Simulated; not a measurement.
# Sb2Te4Pb: gaps at several levels of theory, part 4 of 4

Aim: the gap, band edges and levels at named points of Sb2Te4Pb.

unnamed code; DFT PBEsol, scalar-relativistic, plane waves, PAW. Earlier steps stand in the parts before. Steps at another level of theory say so in their titles or inputs.

## (6) Levels with HSE06

File input.yaml:

```yaml
crystal:
  lattice:
    - [2.1732355224, 1.2547181139, 13.6993026954]
    - [-2.1732355224, 1.2547181139, 13.6993026954]
    - [0.0, -2.5094362277, 13.6993026954]
  atoms:
    - { symbol: Sb, position: [0.4282530365, 0.4282530365, 0.4282530365] }
    - { symbol: Sb, position: [0.5717469635, 0.5717469635, 0.5717469635] }
    - { symbol: Te, position: [0.2851263144, 0.2851263144, 0.2851263144] }
    - { symbol: Te, position: [0.864920639, 0.864920639, 0.864920639] }
    - { symbol: Te, position: [0.135079361, 0.135079361, 0.135079361] }
    - { symbol: Te, position: [0.7148736856, 0.7148736856, 0.7148736856] }
    - { symbol: Pb, position: [0.0, 0.0, 0.0] }
basis:
  ecutwfc: 420
kpoints:
  mp_grid: { grid: [6, 6, 6] }
  band_path:
    path:
      - [0.0, 0.0, 0.0]
      - [0.5, 0.5, 0.5]
      - [0.827740857, 0.172259143, 0.5]
      - [0.5, -0.172259143, 0.172259143]
      - [0.5, 0.0, 0.0]
      - [0.3361295715, -0.3361295715, 0.0]
      - [0.6638704285, 0.0, 0.3361295715]
      - [0.5, 0.0, 0.5]
    npoints: 1
hamiltonian:
  xc: hse06
scf:
  occupations: { method: gaussian, width: 0.02 }
  n_extra_bands: 6
output:
  eigenvalues: true
```

Run with:

```bash
$ dft run input.yaml --threads 4 --pin off --max-ram 10240MiB --backend cpu --events-out ev --progress --plain --runs-dir out
```

What it wrote:

```text
Warning: RAYON_NUM_THREADS=4 ignored (pool sized by the plan → 4); use --threads N
basis.fft_grid_basis auto: the FFT boxes are laid along the combinations [[1, 0, -1], [0, 1, -1], [0, 0, 1]] of the cell's own vectors, 4.346, 4.346 and 13.927 Å long. The dense box has 30×30×96 points. Along the cell's own vectors, as sized, it would have 96×96×96, 10.24 times as many. Of the 12 symmetry operations that the crystal satisfies within crystal.symmetry.tolerance (time reversal apart; of a slab, those that keep its plane) the dense box along the cell's own vectors carries 12, and the one as laid loses 8 of those. basis.fft_grid_basis: typed keeps the cell's own vectors: state it where this run's energies or levels are differenced outside the engine with another run's, or held beside a run that keeps those vectors.
scf.n_extra_bands = 6 over 54 filled bands (N_el = 108.0): the run solves 60 bands
Engine: dft, x86_64-unknown-linux-gnu
Pseudopotentials: kind: paw
Pseudopotential: Sb, paw, valence charge 15, recommended cutoff 420 eV (normal), Sb.paw
Pseudopotential: Te, paw, valence charge 16, recommended cutoff 420 eV (normal), Te.paw
Pseudopotential: Pb, paw, valence charge 14, recommended cutoff 420 eV (normal), Pb.paw
Functional definition: HSE06
  parameter a = 0.25
  parameter omega = 0.11/bohr
  exchange = pbe_x - a*pbe_x_sr(omega) + a*exact_x_sr(omega)
  correlation = pbe_c
Crystal: 7 atoms, lattice volume = 224.131 Å³
Basis set: ecut = 420 eV, 4425 PW (Γ), FFT grids on a1−a3, a2−a3, a3
Bands: 60, of which v1, the nominal top of the filled ones, is band 54 counted from 1 (53 counted from 0)
Symmetry: 12 space group operations
Space group: R-3m (ITA 166), of the structure as read, at distance tolerance 6.1e-5 Å
k-points: 32 of 216
Non-local potential: Sb, projectors of the file, l = 0: 2, l = 1: 2, l = 2: 2, l = 3: 2
Non-local potential: Te, projectors of the file, l = 0: 2, l = 1: 2, l = 2: 2, l = 3: 2
Non-local potential: Pb, projectors of the file, l = 0: 2, l = 1: 2, l = 2: 2, l = 3: 2
PAW form: soft (Blöchl's): semilocal exchange-correlation on the pseudo side does not see the compensation charge
PAW frozen core: Sb, regenerated for the run's functional, and the local potential with it (the file was generated under x = pbe(κ = 0.804, μ = 0.2195149727645171), c = pbe(β = 0.06672455060314922))
PAW frozen core: Te, regenerated for the run's functional, and the local potential with it (the file was generated under x = pbe(κ = 0.804, μ = 0.2195149727645171), c = pbe(β = 0.06672455060314922))
PAW frozen core: Pb, regenerated for the run's functional, and the local potential with it (the file was generated under x = pbe(κ = 0.804, μ = 0.2195149727645171), c = pbe(β = 0.06672455060314922))
PAW one-centre angular grid: Sb, 590 points (default); XC on 64 Gauss nodes
PAW one-centre angular grid: Te, 590 points (default); XC on 64 Gauss nodes
PAW one-centre angular grid: Pb, 590 points (default); XC on 64 Gauss nodes
Initial density: superposition of atomic densities (neutral atoms: chi_scale 0, normalization atom), corrected by the library's trained network
Initial wavefunctions: pseudopotential atomic-orbital guess
Functional: x = pbe(κ = 0.804, μ = 0.2195149727645171), c = pbe(β = 0.06672455060314922), warm-up for x = pbe(κ = 0.804, μ = 0.2195149727645171) + 0.25 (exact − pbe) at short range (hse, ω = 0.20786987370883472 Å⁻¹), c = pbe(β = 0.06672455060314922); HSE06 as pw.x's `hse` composes it (authors' and Libxc's form: `xc: wpbeh`)
SCF iter   1: F=—  HF=-52796.515250 eV  |F-HF|=—  |Δ(HF+E_count)|=         —  Δρ=9.79e-4  dr2=1.00e-2  ethr=1.77e-3  ⟨swp⟩=7.2  Hψ=7352  notcnv=0
preconditioner: auto → none  [insulator: Δε(μ)=0.130 eV  Ē_g=7.240 eV  σ=0.020 eV  W_gap=1.00  n_scr=58 (ndim 8)  ℏωp=15.3 eV  f_vac=0.012  D(μ)=0.00/eV (n_scr^D=0)]
SCF iter   2: F=—  HF=-52796.538117 eV  |F-HF|=—  |Δ(HF+E_count)|=   2.29e-2  Δρ=2.35e-3  dr2=2.96e-1  ethr=9.27e-6  ⟨swp⟩=6.9  Hψ=6671  notcnv=0  defer=8
SCF iter   3: F=—  HF=-52796.518263 eV  |F-HF|=—  |Δ(HF+E_count)|=   1.99e-2  Δρ=5.05e-4  dr2=5.61e-3  ethr=9.27e-6  ⟨swp⟩=6.9  Hψ=5427  notcnv=0  defer=14
iter 4 solved again at ethr=1.79e-7 eV; its pass at ethr=5.19e-6 eV (dr2=1.93e-4 eV) is discarded
SCF iter   4: F=—  HF=-52796.518104 eV  |F-HF|=—  |Δ(HF+E_count)|=   1.59e-4  Δρ=2.67e-4  dr2=2.30e-4  ethr=1.79e-7  ⟨swp⟩=4.9  Hψ=8175  notcnv=0
eigensolver tolerance schedule calibrated: the retry pair's looser diagonalisation under-reported the residual by θ = 0.16 (0.11/decade); ethr = c·dr2/N_el runs at the constant in force after the calibration composes with the one it found (an armed cap, an earlier calibration), c = 8.2e-2
SCF iter   5: F=—  HF=-52796.518186 eV  |F-HF|=—  |Δ(HF+E_count)|=   8.16e-5  Δρ=1.18e-4  dr2=4.69e-5  ethr=1.74e-7  ⟨swp⟩=5.2  Hψ=4422  notcnv=0  defer=1
SCF iter   6: F=—  HF=-52796.518216 eV  |F-HF|=—  |Δ(HF+E_count)|=   2.99e-5  Δρ=3.86e-5  dr2=3.59e-6  ethr=3.55e-8  ⟨swp⟩=4.2  Hψ=4161  notcnv=0
SCF iter   7: F=-52796.518220 eV  HF=-52796.518221 eV  |F-HF|=3.01e-7  |Δ(HF+E_count)|=   4.90e-6  Δρ=1.17e-5  dr2=6.51e-7  ethr=2.72e-9  ⟨swp⟩=5.3  Hψ=4821  notcnv=0
SCF 1 stopped early in 7 iterations: F = -52796.518220 eV  dr2 = 6.51e-7
Initial density: handed on by an earlier stage of this run
Initial wavefunctions: those handed on with the density
Functional: x = pbe(κ = 0.804, μ = 0.2195149727645171) + 0.25 (exact − pbe) at short range (hse, ω = 0.20786987370883472 Å⁻¹), c = pbe(β = 0.06672455060314922); HSE06 as pw.x's `hse` composes it (authors' and Libxc's form: `xc: wpbeh`)
Exchange kernel: α = 0.2500, screened, ω = 0.2079 Å⁻¹, Wigner–Seitz truncation, v(0) = 1046.8914 eV·Å³, q-mesh 6×6×6, nearest image of the exchange supercell L = 26.08 Å, pair-density grid 27×27×96, without the augmentation charges, whose exchange is taken in its separable form by FFT convolution over the k-point mesh (the finest that the files' search goes to), smooth part of the exact exchange by density-matrix convolution
Frozen-core exchange: fock
SCF iter   1: F=—  HF=-52826.217766 eV  |F-HF|=—  |Δ(HF+E_count)|=         —  Δρ=4.49e-3  dr2=5.65e-2  ethr=6.03e-9  ⟨swp⟩=12.0  Hψ=12451  notcnv=0
preconditioner: auto → none  [insulator: Δε(μ)=0.395 eV  Ē_g=8.236 eV  σ=0.020 eV  W_gap=1.00  n_scr=58 (ndim 8)  ℏωp=15.3 eV  f_vac=0.012  D(μ)=0.00/eV (n_scr^D=0)]
SCF iter   2: F=—  HF=-52826.205583 eV  |F-HF|=—  |Δ(HF+E_count)|=   1.22e-2  Δρ=1.97e-3  dr2=2.48e-2  ethr=6.03e-9  ⟨swp⟩=8.8  Hψ=10606  notcnv=0
SCF iter   3: F=—  HF=-52826.202281 eV  |F-HF|=—  |Δ(HF+E_count)|=   3.30e-3  Δρ=1.15e-3  dr2=9.56e-3  ethr=6.03e-9  ⟨swp⟩=9.2  Hψ=10169  notcnv=0
SCF iter   4: F=—  HF=-52826.220493 eV  |F-HF|=—  |Δ(HF+E_count)|=   1.82e-2  Δρ=1.17e-3  dr2=4.95e-3  ethr=6.03e-9  ⟨swp⟩=7.1  Hψ=9537  notcnv=0  defer=6
SCF iter   5: F=—  HF=-52826.219411 eV  |F-HF|=—  |Δ(HF+E_count)|=   1.08e-3  Δρ=5.39e-4  dr2=1.16e-3  ethr=6.03e-9  ⟨swp⟩=6.5  Hψ=7995  notcnv=0
SCF iter   6: F=—  HF=-52826.219172 eV  |F-HF|=—  |Δ(HF+E_count)|=   2.38e-4  Δρ=1.22e-4  dr2=1.56e-4  ethr=6.03e-9  ⟨swp⟩=5.9  Hψ=7290  notcnv=0
SCF iter   7: F=—  HF=-52826.219879 eV  |F-HF|=—  |Δ(HF+E_count)|=   7.06e-4  Δρ=1.40e-4  dr2=2.04e-4  ethr=6.03e-9  ⟨swp⟩=6.1  Hψ=7689  notcnv=0
SCF iter   8: F=-52826.219830 eV  HF=-52826.219834 eV  |F-HF|=3.49e-6  |Δ(HF+E_count)|=   4.47e-5  Δρ=2.69e-5  dr2=9.32e-6  ethr=6.03e-9  ⟨swp⟩=6.0  Hψ=6510  notcnv=0
SCF 2 stopped early in 8 iterations: F = -52826.219830 eV  dr2 = 9.32e-6
hybrid outer 1: dexx = +2.152e-2 eV, tail = 2.96e-4 eV
Exchange kernel: α = 0.2500, screened, ω = 0.2079 Å⁻¹, Wigner–Seitz truncation, v(0) = 1046.8914 eV·Å³, q-mesh 6×6×6, nearest image of the exchange supercell L = 26.08 Å, pair-density grid 27×27×96, without the augmentation charges, whose exchange is taken in its separable form by FFT convolution over the k-point mesh (the finest that the files' search goes to), smooth part of the exact exchange by density-matrix convolution
Frozen-core exchange: fock
SCF iter   1: F=—  HF=-52826.219196 eV  |F-HF|=—  |Δ(HF+E_count)|=         —  Δρ=3.48e-5  dr2=7.63e-6  ethr=1.37e-6  ⟨swp⟩=4.6  Hψ=3984  notcnv=0
preconditioner: auto → none  [insulator: Δε(μ)=0.418 eV  Ē_g=8.227 eV  σ=0.020 eV  W_gap=1.00  n_scr=58 (ndim 8)  ℏωp=15.3 eV  f_vac=0.012  D(μ)=0.00/eV (n_scr^D=0)]
SCF iter   2: F=—  HF=-52826.219199 eV  |F-HF|=—  |Δ(HF+E_count)|=   2.98e-6  Δρ=1.95e-5  dr2=1.61e-6  ethr=6.72e-9  ⟨swp⟩=4.8  Hψ=5843  notcnv=0
iter 3 solved again at ethr=5.28e-11 eV; its pass at ethr=1.15e-9 eV (dr2=5.70e-8 eV) is discarded
SCF iter   3: F=—  HF=-52826.219199 eV  |F-HF|=—  |Δ(HF+E_count)|=   2.72e-7  Δρ=5.05e-6  dr2=4.25e-7  ethr=5.28e-11  ⟨swp⟩=4.2  Hψ=8966  notcnv=0  defer=10
SCF iter   4: F=—  HF=-52826.219201 eV  |F-HF|=—  |Δ(HF+E_count)|=   2.45e-6  Δρ=6.45e-6  dr2=2.61e-7  ethr=5.28e-11  ⟨swp⟩=5.8  Hψ=6893  notcnv=0  defer=4
SCF iter   5: F=-52826.219201 eV  HF=-52826.219201 eV  |F-HF|=1.46e-9  |Δ(HF+E_count)|=   5.58e-8  Δρ=1.01e-6  dr2=1.31e-8  ethr=5.28e-11  ⟨swp⟩=5.1  Hψ=4693  notcnv=0
SCF 3 converged in 5 iterations: F = -52826.219201 eV  dr2 = 1.31e-8
hybrid outer 2: dexx = +2.629e-6 eV, tail = 6.10e-8 eV, Δε = 2.63e-3 eV (about 7.93e-5 eV left of the loop's levels)
NSCF: frozen V_eff on 8 k-points
hybrid SCF converged: 2 outer / 13 inner (+7 warm-up), last move |dexx| = 2.63e-6 eV, tail = 6.10e-8 eV
Stability not checked: this state was not tested for a lower state beside it, because the functional holds exact exchange (a hybrid, or Hartree-Fock), whose exchange loop this test does not read (fock_operator; see scf.lower_state_search)
Free energy (F): -52826.219201 eV
Frozen-core exchange: fock
Harris-Foulkes:  -52826.219201 eV  (|F-HF|=1.46e-9)
Internal energy: -52826.219201 eV  (E = F + TS)
E sigma→0 (E₀):  -52826.219201 eV
Fermi energy:    9.655690 eV
--- Per-component energies (eV) ---
  E_band       = -1634.688805
  E_kinetic    = 1419.687949
  E_local      = -9259.406573  (includes V_loc(G=0)·N_el)
  E_nonlocal   = -175.566572
  E_hartree    = 5090.815997
  E_xc         = -799.515683
  E_vxc        = -597.148593  (∫ρ·V_xc dr)
  E_exx        = -292.645887  (= α·E_x^exact, valence–valence)
  E_paw        = -38137.366583  (= ΣΔE_a)
  E_vpaw       = -2618.594525  (= ΣTr[D̂ρ^β])
  E_aug_tail   = -0.000642  (compensation charges beyond the density's cutoff)
  E_ewald      = -10671.879903
  E_core_change = -0.341305  (= ΣΔE_core)
  E_smearing   = -0.000000  (= −TS)
  E_closure    = 0.000000  (closes the sum)
  Σ components = -52826.219201   (vs F -52826.219201, Δ=0.00e0)
--- Band table (eV; the first three rows and the last of 32) ---
  k-point 0: bands = ["-30.2693", "-30.2693", "-30.2664", "-30.2664", "-30.2528", "-30.2528", "-30.2483", "-30.2483", "-30.2442", "-30.2416", "-29.9497", "-29.9495", "-29.9477", "-29.9477", "-29.9475", "-29.9475", "-29.9187", "-29.9187", "-29.9187", "-29.9187", "-22.8733", "-22.8733", "-22.8733", "-22.8733", "-22.8624", "-22.8624", "-22.8624", "-22.8624", "-22.8609", "-22.8609", "-9.6613", "-9.6613", "-9.6168", "-9.6154", "-9.6154", "-5.2144", "-4.7563", "-4.0860", "-3.0318", "-0.6929", "1.2039", "2.0062", "6.6808", "6.8209", "6.8209", "6.9404", "6.9911", "6.9911", "7.7489", "7.7489", "7.7517", "7.7517", "8.4896", "9.1082", "10.3085", "10.4615", "10.4615", "10.5634", "10.5634", "10.5970"]
  k-point 1: bands = ["-30.2690", "-30.2690", "-30.2663", "-30.2658", "-30.2532", "-30.2530", "-30.2487", "-30.2480", "-30.2437", "-30.2414", "-29.9495", "-29.9493", "-29.9478", "-29.9477", "-29.9477", "-29.9475", "-29.9187", "-29.9187", "-29.9184", "-29.9183", "-22.8741", "-22.8741", "-22.8727", "-22.8727", "-22.8627", "-22.8627", "-22.8622", "-22.8622", "-22.8604", "-22.8603", "-9.6709", "-9.6552", "-9.6205", "-9.6140", "-9.6113", "-4.9435", "-4.4990", "-3.8547", "-2.8929", "-0.5689", "0.8220", "1.5802", "5.0877", "5.7457", "6.0222", "6.1929", "6.4420", "6.4802", "7.3259", "7.5031", "7.7669", "7.9898", "8.6448", "8.9823", "10.3414", "10.4271", "10.7902", "11.3526", "11.4655", "11.8747"]
  k-point 2: bands = ["-30.2685", "-30.2684", "-30.2662", "-30.2646", "-30.2539", "-30.2535", "-30.2494", "-30.2475", "-30.2427", "-30.2411", "-29.9491", "-29.9490", "-29.9480", "-29.9478", "-29.9478", "-29.9476", "-29.9186", "-29.9186", "-29.9176", "-29.9175", "-22.8759", "-22.8759", "-22.8716", "-22.8716", "-22.8634", "-22.8633", "-22.8615", "-22.8615", "-22.8591", "-22.8591", "-9.6928", "-9.6471", "-9.6287", "-9.6070", "-9.5998", "-4.1799", "-3.7863", "-3.2982", "-2.6611", "-0.5956", "-0.3108", "0.7329", "3.8478", "4.0586", "5.2491", "5.5000", "5.6802", "5.8928", "6.7520", "6.9488", "7.2774", "7.5799", "7.9144", "8.1891", "10.9282", "11.0400", "11.4166", "11.6021", "11.7402", "12.2461"]
  k-point 31: bands = ["-30.2693", "-30.2693", "-30.2664", "-30.2664", "-30.2528", "-30.2528", "-30.2483", "-30.2483", "-30.2442", "-30.2416", "-29.9497", "-29.9495", "-29.9477", "-29.9477", "-29.9475", "-29.9475", "-29.9187", "-29.9187", "-29.9187", "-29.9187", "-22.8733", "-22.8733", "-22.8733", "-22.8733", "-22.8624", "-22.8624", "-22.8624", "-22.8624", "-22.8609", "-22.8609", "-9.6613", "-9.6613", "-9.6168", "-9.6154", "-9.6154", "-5.1163", "-4.9706", "-3.6565", "-3.4468", "-0.1447", "0.3682", "2.4894", "6.1472", "6.8131", "6.8131", "7.0157", "7.0157", "7.5732", "7.5732", "7.6401", "7.9361", "7.9361", "8.0890", "9.4463", "9.8650", "10.1066", "10.1066", "10.8950", "11.0122", "11.0122"]
```

It took 12 min on 4 threads of AMD EPYC 7R13 (Zen 3), shared host; peak memory 8.3 GiB.

Levels at named points, in eV from the top of the last band filled by count:

| point | band 52 | band 53 | band 54 | band 55 | band 56 | band 57 |
| --- | --- | --- | --- | --- | --- | --- |
| Γ | -1.69 | -0.96 | -0.34 | 0.86 | 1.02 | 1.02 |
| T | -1.51 | -1.36 | 0.00 | 0.42 | 0.66 | 0.66 |
| H_2 | -1.65 | -1.43 | -0.90 | 1.17 | 1.77 | 1.78 |
| H_0 | -1.65 | -1.43 | -0.90 | 1.17 | 1.77 | 1.78 |
| L | -2.04 | -1.67 | -1.08 | 0.76 | 1.46 | 1.77 |
| S_0 | -1.93 | -1.20 | -1.01 | 1.33 | 1.37 | 2.32 |
| S_2 | -1.93 | -1.20 | -1.01 | 1.33 | 1.37 | 2.32 |
| F | -2.55 | -1.56 | -0.65 | 0.64 | 1.01 | 2.21 |

## (7) All levels side by side

| level | k mesh | gap (eV) | least direct gap (eV) | top at | bottom at | CPU time (s) |
| --- | --- | --- | --- | --- | --- | --- |
| PBEsol on the hybrid's mesh | 6×6×6 | 0.09 | 0.09 | T | T | 22 |
| HSE06 | 6×6×6 | 0.42 | 0.42 | T | T | 2500 |

Gaps are by band count over the mesh and the named points; a gap of 0 means that the bands overlap or touch.

## (8) What came out

The summary covers parts 1 to 4. Changes of volume or cell count from the first structure of part 1.

```
                                                               quantity                                                                        value
                                            relaxed cell (conventional)  a = 4.346 Å, b = 4.346 Å, c = 41.098 Å, α = 90.00°, β = 90.00°, γ = 120.00°
                                                   space group (0.01 Å)                                                               R-3m (No. 166)
                                                                 volume                                                                32.02 Å³/atom
formation energy (elements from runs with the same settings, not shown)                                                                -0.19 eV/atom
                                                             gap, HSE06                                                              0.42 eV, direct
```

What this shows: The relaxed volume is 6.6 % smaller than at the start. At HSE06 the gap is 0.42 eV, from T to T. Spin-orbit coupling is left out, which matters for the bands of Pb, Sb, Te.
